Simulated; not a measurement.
**Infrared modes and screening in ZrZnN₂ (P3m1)**

Perturbation theory with PBEsol in a plane-wave code on the PBEsol cell, ground state and force constants on a 9×9×4 mesh. The values are computed, spin-unpolarised, and not measurements.

It is trigonal, P3m1 (No. 156); conventional cell a = 3.262 Å, c = 5.238 Å, 12.06 Å³ an atom. Zr has 6 N at 2.12–2.32 Å; Zn has 4 N at 1.92–2.13 Å; N has 3 Zn at 2.13 Å and 3 Zr at 2.32 Å; N has 1 Zn at 1.92 Å and 3 Zr at 2.12 Å.

Space group P3m1 (No. 156). a = 3.262 Å, b = 3.262 Å, c = 5.238 Å, α = 90.00°, β = 90.00°, γ = 120.00°
```csv
atom,site,symmetry,x,y,z
Zr,1a,3m.,0.0000,0.0000,0.0033
Zn,1c,3m.,0.6667,0.3333,0.4493
N,1b,3m.,0.3333,0.6667,0.2606
N,1c,3m.,0.6667,0.3333,0.8167
```

Optical modes without the longitudinal term:

| ω (cm⁻¹) | degeneracy | IR intensity, summed over the level ((D/Å)²/amu) |
| --- | --- | --- |
| 99 | 2 | 1.26 |
| 285 | 2 | 120.98 |
| 295 | 1 | 0.32 |
| 428 | 1 | 26.75 |
| 479 | 2 | 8.35 |
| 678 | 1 | 5.73 |

The zone-centre optical frequencies run from 99 to 678 cm⁻¹, none imaginary (the rest of the zone wasn't tested). With the long-range field the highest mode reaches 722 cm⁻¹. The program warns that the force constants, and all that is formed from them, aren't settled on this k mesh. Of the real levels 6 are infrared active, the strongest at 285 cm⁻¹.

The electronic dielectric tensor ε∞ is 9.50 along x and y, 7.69 along z. With the ions relaxed, ε⁰ is 46.1 along x and y, 14.8 along z. Born charges, averaged over directions: Zr +5.32, Zn +2.02, N -3.73 to -3.60 e.

For comparison, on the r2SCAN cell the mean ε∞ is 7.94 with r2SCAN (ground state on 9×9×4; least gap 2.48 eV), 8.81 with PBE (ground state on 9×9×4; least gap 2.11 eV).

Cost: 8 timed runs behind this needed 15 s to 4.6 min of wall time each (median 79 s), on 2 threads of Arm Neoverse N1. Of these: PBE band structure (4 atoms), 15 s; r2SCAN single point (4 atoms), 29 s; PBEsol relaxation (4 atoms), 52 s; PBE relaxation (4 atoms), 55 s; r2SCAN relaxation (4 atoms), 1.7 min; PBEsol phonon run, 3.5 min. Each time covers all that its run computed. The hosts were shared, so the times are rough. The program was a development build.
